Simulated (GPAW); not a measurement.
# Al (Fm-3m) in GPAW: a series of runs, part 2 of 2

GPAW 26.7.0.

## (4) Relaxation of cell and atoms, RPBE

File run.py:

```python
from ase.filters import FrechetCellFilter
from ase.io import read, write
from ase.optimize import BFGS
from gpaw import GPAW, PW

atoms = read('Al.xyz')

calc = GPAW(mode=PW(600),
            xc='RPBE',
            kpts={'size': (11, 11, 11), 'gamma': True},
            occupations={'name': 'fermi-dirac', 'width': 0.05},
            nbands=7,
            convergence={'density': 1e-05, 'forces': 0.0001},
            maxiter=150,
            txt='gpaw.txt')
atoms.calc = calc
opt = BFGS(FrechetCellFilter(atoms), trajectory='relax.traj', logfile='-')
done = opt.run(fmax=0.05, steps=60)
calc.write('gs.gpw')
write('result.traj', atoms)
print('Converged:', done)
print('Cell:', atoms.cell.cellpar().round(4))
print('Volume:', round(atoms.get_volume(), 4))
print(atoms.get_scaled_positions().round(5))
```

File Al.xyz:

```xyz
1
Lattice="0.0000000000 2.0248050000 2.0248050000 2.0248050000 0.0000000000 2.0248050000 2.0248050000 2.0248050000 0.0000000000" Properties=species:S:1:pos:R:3 pbc="T T T"
Al     0.0000000000      0.0000000000      0.0000000000
```

Potentials or basis: the program's PAW data sets (release 1.2.1) made for this functional, pw.

Launch:

```
> OMP_NUM_THREADS=1 python run.py
```

gpaw.txt:

```text
__  _  _
 | _ |_)|_||  |
 |__||  | ||/\| - 26.7.0

Input parameters:
  mode=PW(ecut=600.0),
  convergence={'density': 1e-05, 'forces': 0.0001},
  kpts=MonkhorstPack(size=(11, 11, 11), gamma=True),
  maxiter=150,
  nbands=7,
  occupations=Occupations(name='fermi-dirac', width=0.05),
  xc=XC(name='RPBE')

Diagonalizing LCAO Hamiltonian
Converting LCAO to pw mode

       Al

Atoms  # Å, Bohr magnetons
|   | symbol |        x |        y |        z |    initial magnetic moments |
|---|--------|----------|----------|----------|-----------------------------|
| 0 |     Al | 0.000000 | 0.000000 | 0.000000 | ( 0.0000,  0.0000,  0.0000) |

Unit cell  # Å
| periodic |        x |        y |        z |  lengths |    angles |
|----------|----------|----------|----------|----------|-----------|
|      yes | 0.000000 | 2.024805 | 2.024805 | 2.863507 | 60.000000 |
|      yes | 2.024805 | 0.000000 | 2.024805 | 2.863507 | 60.000000 |
|      yes | 2.024805 | 2.024805 | 0.000000 | 2.863507 | 60.000000 |

Number of symmetries: 48
Symmetry operations  # r_c * U_cc + t_c -> r_c
|    | kind |            matrix            |
|----|------|------------------------------|
|  0 |  σ   |  1, 0, 0,  1, 0,-1,  1,-1, 0 |
[... 449 lines left out ...]

Atoms  # Å, Bohr magnetons
|   | symbol |         x |        y |        z |    initial magnetic moments |
|---|--------|-----------|----------|----------|-----------------------------|
| 0 |     Al | -0.000000 | 0.000000 | 0.000000 | ( 0.0000,  0.0000,  0.0000) |

Unit cell  # Å
| periodic |         x |         y |        z |  lengths |    angles |
|----------|-----------|-----------|----------|----------|-----------|
|      yes | -0.000000 |  2.034618 | 2.034618 | 2.877384 | 60.000000 |
|      yes |  2.034618 | -0.000000 | 2.034618 | 2.877384 | 60.000000 |
|      yes |  2.034618 |  2.034618 | 0.000000 | 2.877384 | 60.000000 |

Number of symmetries: 48
Symmetry operations  # r_c * U_cc + t_c -> r_c
|    | kind |            matrix            |
|----|------|------------------------------|
|  0 |  σ   |  1, 0, 0,  1, 0,-1,  1,-1, 0 |
|  1 |  C2  |  1, 0, 0,  1,-1, 0,  1, 0,-1 |
|  2 |  E   |  1, 0, 0,  0, 1, 0,  0, 0, 1 |
|  3 |  σ   |  1, 0, 0,  0, 0, 1,  0, 1, 0 |
|  4 |  C4  |  1, 0,-1,  1, 0, 0,  1,-1, 0 |
|  5 |  S6  |  1, 0,-1,  1,-1, 0,  1, 0, 0 |
|  6 |  σ   |  1, 0,-1,  0, 1,-1,  0, 0,-1 |
|  7 |  C3  |  1, 0,-1,  0, 0,-1,  0, 1,-1 |
|  8 |  S6  |  1,-1, 0,  1, 0, 0,  1, 0,-1 |
[... 148 lines left out ...]
SCF iterations
|iter     | |      energy | eigst |  dens |force |
|---------|-|-------------|-------|-------|------|
|iter:   1| |   -3.492137 | -3.30 |       |      |
|iter:   2| |   -3.492132 | -6.98 | -2.44 |      |
|iter:   3| |   -3.492094c| -5.68 | -2.47 |      |
|iter:   4| |   -3.492093c| -6.35 | -3.02 |      |
|iter:   5| |   -3.492093c| -8.40c| -4.02 |      |
|iter:   6| |   -3.492093c| -7.52c| -4.44 |      |
|iter:   7| |   -3.492093c| -8.84c| -5.59c|      |
|iter:   8| |   -3.492093c| -9.77c| -6.17c|-26.10c|

Converged in 8 steps
Energy contributions relative to reference atoms: (reference = -6606.623678)

Energy contributions:
  Kinetic:           3.073213
  Coulomb:          -1.301528
  Zero:             -0.006901
  External:          0.000000
  Xc:               -5.254866
  Entropy:          -0.004023
  Spinorbit:         0.000000
  ----------------------------
  Free energy:      -3.494105
  Extrapolated:     -3.492093
[... 18 lines left out ...]
Stress tensor  # eV/Ang^3
|         x |         y |         z |
|-----------|-----------|-----------|
| -0.000081 |  0.000000 |  0.000000 |
|  0.000000 | -0.000081 | -0.000000 |
|  0.000000 | -0.000000 | -0.000081 |

Forces  # eV/Ang
|       x |        y |       z |
|---------|----------|---------|
| 0.00000 | -0.00000 | 0.00000 |  # Al   0

# Writing to gs.gpw (mode='')
```

Hardware: 1 thread of Arm Neoverse V1, shared host.

Results:

* Free energy: -3.4941 eV
* Relaxed volume: 16.85 Å³/atom
* Relaxed cell: a = 2.877 Å, b = 2.877 Å, c = 2.877 Å, α = 60.00°, β = 60.00°, γ = 60.00°
* Space group after relaxing (to 0.05 Å): Fm-3m (No. 225)
* Energy gained by relaxing: 0.9 meV/atom
* Ionic steps: 3
* Pressure after relaxing: 0.0 GPa
* Band gap on the k mesh: none (metal or under the smearing width)

The path:
```
step  energy change (eV)  largest force (eV/Å)  pressure (GPa)  volume (Å³)
   1              0.0000                0.0000            1.17        16.60
   2             -0.0005                0.0000            0.75        16.69
   3             -0.0009                0.0000            0.01        16.85
```

Final structure:
```yaml
crystal:
  lattice:
    - [0.00000, 2.03462, 2.03462]
    - [2.03462, 0.00000, 2.03462]
    - [2.03462, 2.03462, 0.00000]
  atoms:
    - { symbol: Al, position: [0.00000, 0.00000, 0.00000] }
```

Levels at points of the mesh, in eV from the Fermi level:
| k point | band 1 | band 2 | band 3 | band 4 |
| --- | --- | --- | --- | --- |
| (0.00, 0.00, 0.00) | -11.02 | 12.51 | 12.51 | 12.51 |

Caveat: the real-space grid changes only in steps as the cell moves.

## (5) Relaxation of cell and atoms, revPBE

run.py, as its differences from that of step 4:

```diff
@@ -1,3 +1,4 @@
+from ase import Atoms
 from ase.filters import FrechetCellFilter
-from ase.io import read, write
+from ase.io import write
 from ase.optimize import BFGS
@@ -5,6 +6,11 @@
 
-atoms = read('Al.xyz')
+atoms = Atoms(['Al'],
+              cell=[[0.0, 2.024805, 2.024805],
+                    [2.024805, 0.0, 2.024805],
+                    [2.024805, 2.024805, 0.0]],
+              scaled_positions=[[0.0, 0.0, 0.0]],
+              pbc=True)
 
 calc = GPAW(mode=PW(600),
-            xc='RPBE',
+            xc='revPBE',
             kpts={'size': (11, 11, 11), 'gamma': True},
@@ -17,3 +23,3 @@
 opt = BFGS(FrechetCellFilter(atoms), trajectory='relax.traj', logfile='-')
-done = opt.run(fmax=0.05, steps=60)
+done = opt.run(fmax=0.02, steps=60)
 calc.write('gs.gpw')
```

Potentials or basis: the program's PAW data sets (release 1.2.1) made for this functional, pw.

Launch:

```
> OMP_NUM_THREADS=1 python run.py
```

gpaw.txt:

```text
__  _  _
 | _ |_)|_||  |
 |__||  | ||/\| - 26.7.0

Input parameters:
  mode=PW(ecut=600.0),
  convergence={'density': 1e-05, 'forces': 0.0001},
  kpts=MonkhorstPack(size=(11, 11, 11), gamma=True),
  maxiter=150,
  nbands=7,
  occupations=Occupations(name='fermi-dirac', width=0.05),
  xc=XC(name='revPBE')

Diagonalizing LCAO Hamiltonian
Converting LCAO to pw mode

       Al

Atoms  # Å, Bohr magnetons
|   | symbol |        x |        y |        z |    initial magnetic moments |
|---|--------|----------|----------|----------|-----------------------------|
| 0 |     Al | 0.000000 | 0.000000 | 0.000000 | ( 0.0000,  0.0000,  0.0000) |

Unit cell  # Å
| periodic |        x |        y |        z |  lengths |    angles |
|----------|----------|----------|----------|----------|-----------|
|      yes | 0.000000 | 2.024805 | 2.024805 | 2.863507 | 60.000000 |
|      yes | 2.024805 | 0.000000 | 2.024805 | 2.863507 | 60.000000 |
|      yes | 2.024805 | 2.024805 | 0.000000 | 2.863507 | 60.000000 |

Number of symmetries: 48
Symmetry operations  # r_c * U_cc + t_c -> r_c
|    | kind |            matrix            |
|----|------|------------------------------|
|  0 |  σ   |  1, 0, 0,  1, 0,-1,  1,-1, 0 |
|  1 |  C2  |  1, 0, 0,  1,-1, 0,  1, 0,-1 |
|  2 |  E   |  1, 0, 0,  0, 1, 0,  0, 0, 1 |
|  3 |  σ   |  1, 0, 0,  0, 0, 1,  0, 1, 0 |
|  4 |  C4  |  1, 0,-1,  1, 0, 0,  1,-1, 0 |
|  5 |  S6  |  1, 0,-1,  1,-1, 0,  1, 0, 0 |
|  6 |  σ   |  1, 0,-1,  0, 1,-1,  0, 0,-1 |
|  7 |  C3  |  1, 0,-1,  0, 0,-1,  0, 1,-1 |
|  8 |  S6  |  1,-1, 0,  1, 0, 0,  1, 0,-1 |
|  9 |  C4  |  1,-1, 0,  1, 0,-1,  1, 0, 0 |
| 10 |  C3  |  1,-1, 0,  0,-1, 1,  0,-1, 0 |
| 11 |  σ   |  1,-1, 0,  0,-1, 0,  0,-1, 1 |
| 12 |  σ   |  0, 1, 0,  1, 0, 0,  0, 0, 1 |
| 13 |  C4  |  0, 1, 0,  0, 1,-1, -1, 1, 0 |
| 14 |  C3  |  0, 1, 0,  0, 0, 1,  1, 0, 0 |
| 15 |  S6  |  0, 1, 0, -1, 1, 0,  0, 1,-1 |
| 16 |  C2  |  0, 1,-1,  1, 0,-1,  0, 0,-1 |
| 17 |  σ   |  0, 1,-1,  0, 1, 0, -1, 1, 0 |
| 18 |  S4  |  0, 1,-1,  0, 0,-1,  1, 0,-1 |
| 19 |  C4  |  0, 1,-1, -1, 1, 0,  0, 1, 0 |
| 20 |  C3  |  0, 0, 1,  1, 0, 0,  0, 1, 0 |
| 21 |  σ   |  0, 0, 1,  0, 1, 0,  1, 0, 0 |
[... 177 lines left out ...]
No gap
No difference between direct/indirect transitions

Stress tensor  # eV/Ang^3
|         x |         y |         z |
|-----------|-----------|-----------|
| -0.005227 | -0.000000 |  0.000000 |
| -0.000000 | -0.005227 |  0.000000 |
|  0.000000 |  0.000000 | -0.005227 |

Forces  # eV/Ang
|        x |        y |       z |
|----------|----------|---------|
| -0.00000 | -0.00000 | 0.00000 |  # Al   0

Interpolating wave functions to new cell

       Al

Atoms  # Å, Bohr magnetons
|   | symbol |         x |         y |        z |    initial magnetic moments |
|---|--------|-----------|-----------|----------|-----------------------------|
| 0 |     Al | -0.000000 | -0.000000 | 0.000000 | ( 0.0000,  0.0000,  0.0000) |

Unit cell  # Å
| periodic |        x |         y |         z |  lengths |    angles |
|----------|----------|-----------|-----------|----------|-----------|
|      yes | 0.000000 |  2.027317 |  2.027317 | 2.867059 | 60.000000 |
|      yes | 2.027317 | -0.000000 |  2.027317 | 2.867059 | 60.000000 |
|      yes | 2.027317 |  2.027317 | -0.000000 | 2.867059 | 60.000000 |

Number of symmetries: 48
Symmetry operations  # r_c * U_cc + t_c -> r_c
|    | kind |            matrix            |
|----|------|------------------------------|
|  0 |  σ   |  1, 0, 0,  1, 0,-1,  1,-1, 0 |
|  1 |  C2  |  1, 0, 0,  1,-1, 0,  1, 0,-1 |
|  2 |  E   |  1, 0, 0,  0, 1, 0,  0, 0, 1 |
|  3 |  σ   |  1, 0, 0,  0, 0, 1,  0, 1, 0 |
|  4 |  C4  |  1, 0,-1,  1, 0, 0,  1,-1, 0 |
|  5 |  S6  |  1, 0,-1,  1,-1, 0,  1, 0, 0 |
|  6 |  σ   |  1, 0,-1,  0, 1,-1,  0, 0,-1 |
|  7 |  C3  |  1, 0,-1,  0, 0,-1,  0, 1,-1 |
|  8 |  S6  |  1,-1, 0,  1, 0, 0,  1, 0,-1 |
|  9 |  C4  |  1,-1, 0,  1, 0,-1,  1, 0, 0 |
| 10 |  C3  |  1,-1, 0,  0,-1, 1,  0,-1, 0 |
| 11 |  σ   |  1,-1, 0,  0,-1, 0,  0,-1, 1 |
| 12 |  σ   |  0, 1, 0,  1, 0, 0,  0, 0, 1 |
| 13 |  C4  |  0, 1, 0,  0, 1,-1, -1, 1, 0 |
| 14 |  C3  |  0, 1, 0,  0, 0, 1,  1, 0, 0 |
| 15 |  S6  |  0, 1, 0, -1, 1, 0,  0, 1,-1 |
| 16 |  C2  |  0, 1,-1,  1, 0,-1,  0, 0,-1 |
| 17 |  σ   |  0, 1,-1,  0, 1, 0, -1, 1, 0 |
| 18 |  S4  |  0, 1,-1,  0, 0,-1,  1, 0,-1 |
| 19 |  C4  |  0, 1,-1, -1, 1, 0,  0, 1, 0 |
| 20 |  C3  |  0, 0, 1,  1, 0, 0,  0, 1, 0 |
| 21 |  σ   |  0, 0, 1,  0, 1, 0,  1, 0, 0 |
[... 127 lines left out ...]
convergence criteria:
- Maximum integral of absolute [dens]ity change: 1e-05 electrons / valence electron
- Maximum change in the atomic [forces] across last 2 cycles: 0.0001 eV/Ang OR
Maximum error relative to the maximum force is below inf
- Maximum [total energy] change in last 3 cyles: 0.0005 eV / valence electron
- Maximum integral of absolute [eigenst]ate change: 4e-08 eV^2 / valence electron
maximum number of iterations: 150

SCF iterations
|iter     | |      energy | eigst |  dens |force |
|---------|-|-------------|-------|-------|------|
|iter:   1| |   -3.527452 | -3.98 |       |      |
|iter:   2| |   -3.527451 | -7.74c| -2.84 |      |
|iter:   3| |   -3.527445c| -6.48 | -2.87 |      |
|iter:   4| |   -3.527445c| -7.16 | -3.42 |      |
|iter:   5| |   -3.527445c| -7.91c| -4.43 |      |
|iter:   6| |   -3.527445c| -8.29c| -4.85 |      |
|iter:   7| |   -3.527445c| -9.48c| -6.04c|      |
|iter:   8| |   -3.527445c|-10.56c| -6.56c|-25.14c|

Converged in 8 steps
Energy contributions relative to reference atoms: (reference = -6605.764968)

Energy contributions:
  Kinetic:           3.410673
  Coulomb:          -1.576113
  Zero:             -0.006966
  External:          0.000000
  Xc:               -5.353035
  Entropy:          -0.004009
  Spinorbit:         0.000000
  ----------------------------
  Free energy:      -3.529450
  Extrapolated:     -3.527445
[... 15 lines left out ...]
No gap
No difference between direct/indirect transitions

Stress tensor  # eV/Ang^3
|         x |         y |         z |
|-----------|-----------|-----------|
| -0.003351 |  0.000000 | -0.000000 |
|  0.000000 | -0.003351 | -0.000000 |
| -0.000000 | -0.000000 | -0.003351 |

Forces  # eV/Ang
|       x |        y |       z |
|---------|----------|---------|
| 0.00000 | -0.00000 | 0.00000 |  # Al   0

Interpolating wave functions to new cell

       Al

Atoms  # Å, Bohr magnetons
|   | symbol |         x |        y |         z |    initial magnetic moments |
|---|--------|-----------|----------|-----------|-----------------------------|
| 0 |     Al | -0.000000 | 0.000000 | -0.000000 | ( 0.0000,  0.0000,  0.0000) |

Unit cell  # Å
| periodic |        x |        y |        z |  lengths |    angles |
|----------|----------|----------|----------|----------|-----------|
|      yes | 0.000000 | 2.031857 | 2.031857 | 2.873480 | 60.000000 |
|      yes | 2.031857 | 0.000000 | 2.031857 | 2.873480 | 60.000000 |
|      yes | 2.031857 | 2.031857 | 0.000000 | 2.873480 | 60.000000 |

Number of symmetries: 48
Symmetry operations  # r_c * U_cc + t_c -> r_c
|    | kind |            matrix            |
|----|------|------------------------------|
|  0 |  σ   |  1, 0, 0,  1, 0,-1,  1,-1, 0 |
|  1 |  C2  |  1, 0, 0,  1,-1, 0,  1, 0,-1 |
|  2 |  E   |  1, 0, 0,  0, 1, 0,  0, 0, 1 |
|  3 |  σ   |  1, 0, 0,  0, 0, 1,  0, 1, 0 |
|  4 |  C4  |  1, 0,-1,  1, 0, 0,  1,-1, 0 |
|  5 |  S6  |  1, 0,-1,  1,-1, 0,  1, 0, 0 |
|  6 |  σ   |  1, 0,-1,  0, 1,-1,  0, 0,-1 |
|  7 |  C3  |  1, 0,-1,  0, 0,-1,  0, 1,-1 |
|  8 |  S6  |  1,-1, 0,  1, 0, 0,  1, 0,-1 |
|  9 |  C4  |  1,-1, 0,  1, 0,-1,  1, 0, 0 |
| 10 |  C3  |  1,-1, 0,  0,-1, 1,  0,-1, 0 |
| 11 |  σ   |  1,-1, 0,  0,-1, 0,  0,-1, 1 |
| 12 |  σ   |  0, 1, 0,  1, 0, 0,  0, 0, 1 |
| 13 |  C4  |  0, 1, 0,  0, 1,-1, -1, 1, 0 |
| 14 |  C3  |  0, 1, 0,  0, 0, 1,  1, 0, 0 |
| 15 |  S6  |  0, 1, 0, -1, 1, 0,  0, 1,-1 |
| 16 |  C2  |  0, 1,-1,  1, 0,-1,  0, 0,-1 |
| 17 |  σ   |  0, 1,-1,  0, 1, 0, -1, 1, 0 |
| 18 |  S4  |  0, 1,-1,  0, 0,-1,  1, 0,-1 |
| 19 |  C4  |  0, 1,-1, -1, 1, 0,  0, 1, 0 |
| 20 |  C3  |  0, 0, 1,  1, 0, 0,  0, 1, 0 |
| 21 |  σ   |  0, 0, 1,  0, 1, 0,  1, 0, 0 |
[... 176 lines left out ...]
No gap
No difference between direct/indirect transitions

Stress tensor  # eV/Ang^3
|         x |         y |         z |
|-----------|-----------|-----------|
| -0.000043 |  0.000000 |  0.000000 |
|  0.000000 | -0.000043 | -0.000000 |
|  0.000000 | -0.000000 | -0.000043 |

Forces  # eV/Ang
|       x |        y |        z |
|---------|----------|----------|
| 0.00000 | -0.00000 | -0.00000 |  # Al   0

# Writing to gs.gpw (mode='')
```

Hardware: 1 thread of Arm Neoverse V1, shared host.

Results:

| Property | Result |
| --- | --- |
| Free energy | -3.5296 eV |
| Relaxed volume | 16.78 Å³/atom |
| Relaxed cell | a = 2.873 Å, b = 2.873 Å, c = 2.873 Å, α = 60.00°, β = 60.00°, γ = 60.00° |
| Space group after relaxing (to 0.05 Å) | Fm-3m (No. 225) |
| Energy gained by relaxing | 0.5 meV/atom |
| Ionic steps | 3 |
| Pressure after relaxing | 0.0 GPa |
| Band gap on the k mesh | none (metal or under the smearing width) |

Step by step:
```tsv
step	energy change (eV)	largest force (eV/Å)	pressure (GPa)	volume (Å³)
1	0.0000	0.0000	0.84	16.60
2	-0.0003	0.0000	0.54	16.66
3	-0.0005	0.0000	0.01	16.78
```

Final structure:
```cif
data_structure
_symmetry_space_group_name_H-M 'P 1'
_symmetry_Int_Tables_number 1
_cell_length_a 2.8735
_cell_length_b 2.8735
_cell_length_c 2.8735
_cell_angle_alpha 60.000
_cell_angle_beta 60.000
_cell_angle_gamma 60.000
_cell_volume 16.78
loop_
_atom_site_label
_atom_site_type_symbol
_atom_site_fract_x
_atom_site_fract_y
_atom_site_fract_z
_atom_site_occupancy
Al1 Al 0.00000 0.00000 0.00000 1
```

Caveat: the real-space grid changes only in steps as the cell moves.

## (6) Relaxation of cell and atoms, BLYP

run.py, as its differences from that of step 5:

```diff
@@ -3,4 +3,6 @@
 from ase.io import write
-from ase.optimize import BFGS
-from gpaw import GPAW, PW
+from ase.optimize import FIRE
+from gpaw import GPAW, PW, setup_paths
+
+setup_paths.insert(0, '.')
 
@@ -14,3 +16,3 @@
 calc = GPAW(mode=PW(600),
-            xc='revPBE',
+            xc='BLYP',
             kpts={'size': (11, 11, 11), 'gamma': True},
@@ -19,2 +21,3 @@
             convergence={'density': 1e-05, 'forces': 0.0001},
+            eigensolver='davidson',
             maxiter=150,
@@ -22,4 +25,4 @@
 atoms.calc = calc
-opt = BFGS(FrechetCellFilter(atoms), trajectory='relax.traj', logfile='-')
-done = opt.run(fmax=0.02, steps=60)
+opt = FIRE(FrechetCellFilter(atoms), trajectory='relax.traj', logfile='-')
+done = opt.run(fmax=0.05, steps=40)
 calc.write('gs.gpw')
```

Potentials or basis: PAW data sets generated in the run's folder for this functional, pw.

Launch:

```
> gpaw-setup -f BLYP Al
> OMP_NUM_THREADS=1 python run.py
```

Hardware: 1 thread of Arm Neoverse V1, shared host.

The run converged. Its results:

- Free energy: -2.6478 eV
- Relaxed volume: 17.40 Å³/atom
- Relaxed cell: a = 2.908 Å, b = 2.908 Å, c = 2.908 Å, α = 60.00°, β = 60.00°, γ = 60.00°
- Space group after relaxing (to 0.05 Å): Fm-3m (No. 225)
- Energy gained by relaxing: 6.9 meV/atom
- Ionic steps: 4
- Pressure after relaxing: -0.1 GPa
- Band gap on the k mesh: none (metal or under the smearing width)

The path:
| step | energy change (eV) | largest force (eV/Å) | pressure (GPa) | volume (Å³) |
| --- | --- | --- | --- | --- |
| 1 | 0.0000 | 0.0000 | 3.02 | 16.60 |
| 2 | -0.0026 | 0.0000 | 2.34 | 16.76 |
| 3 | -0.0057 | 0.0000 | 1.21 | 17.04 |
| 4 | -0.0069 | 0.0000 | -0.06 | 17.40 |

Final structure:
```
Al
1.0
     0.00000    2.05654    2.05654
     2.05654    0.00000    2.05654
     2.05654    2.05654    0.00000
Al
1
Direct
  0.00000 0.00000 0.00000
```

Levels at points of the mesh, in eV from the Fermi level:
```tsv
k point	band 1	band 2	band 3	band 4
(0.00, 0.00, 0.00)	-10.78	12.25	12.25	12.25
```

Caveat: the real-space grid changes only in steps as the cell moves.

## (7) The runs side by side

| level | potentials or basis | optimizer | fmax | max steps | eigensolver | gap on the mesh (eV) | pressure (GPa) | relaxed volume (Å³/atom) |
| --- | --- | --- | --- | --- | --- | --- | --- | --- |
| LDA | the program's PAW data sets (release 1.2.1) made for this functional, pw | LBFGS | 0.01 eV/Å | 100 | - | none | 0.0 | 15.86 |
| PBEsol | PAW data sets generated in the run's folder for this functional, pw | FIRE | 0.01 eV/Å | 100 | - | none | 0.1 | 16.22 |
| RPBE | the program's PAW data sets (release 1.2.1) made for this functional, pw | BFGS | 0.05 eV/Å | 60 | - | none | 0.0 | 16.85 |
| revPBE | the program's PAW data sets (release 1.2.1) made for this functional, pw | BFGS | 0.02 eV/Å | 60 | - | none | 0.0 | 16.78 |
| BLYP | PAW data sets generated in the run's folder for this functional, pw | FIRE | 0.05 eV/Å | 40 | davidson | none | -0.1 | 17.40 |

Alike in all rows: task relaxation of cell and atoms; no spin polarisation; cell relaxed; k mesh 11 × 11 × 11; cutoff (eV) 600; smearing fermi-dirac 0.05 eV.

Caveats: the real-space grid changes only in steps as the cell moves.

Absolute energies hang on the potentials; compare differences alone.

## (8) How close it comes

Step 2. The cell as given is a measured one (16.60 Å³/atom); LDA puts the equilibrium volume -4.5 % from it, thermal expansion not counted.

Step 3. The cell as given is a measured one (16.60 Å³/atom); PBEsol puts the equilibrium volume -2.3 % from it, thermal expansion not counted.

Step 4. The cell as given is a measured one (16.60 Å³/atom); RPBE puts the equilibrium volume +1.5 % from it, thermal expansion not counted.

Step 5. The cell as given is a measured one (16.60 Å³/atom); revPBE puts the equilibrium volume +1.0 % from it, thermal expansion not counted.

Step 6. The cell as given is a measured one (16.60 Å³/atom); BLYP puts the equilibrium volume +4.8 % from it, thermal expansion not counted.
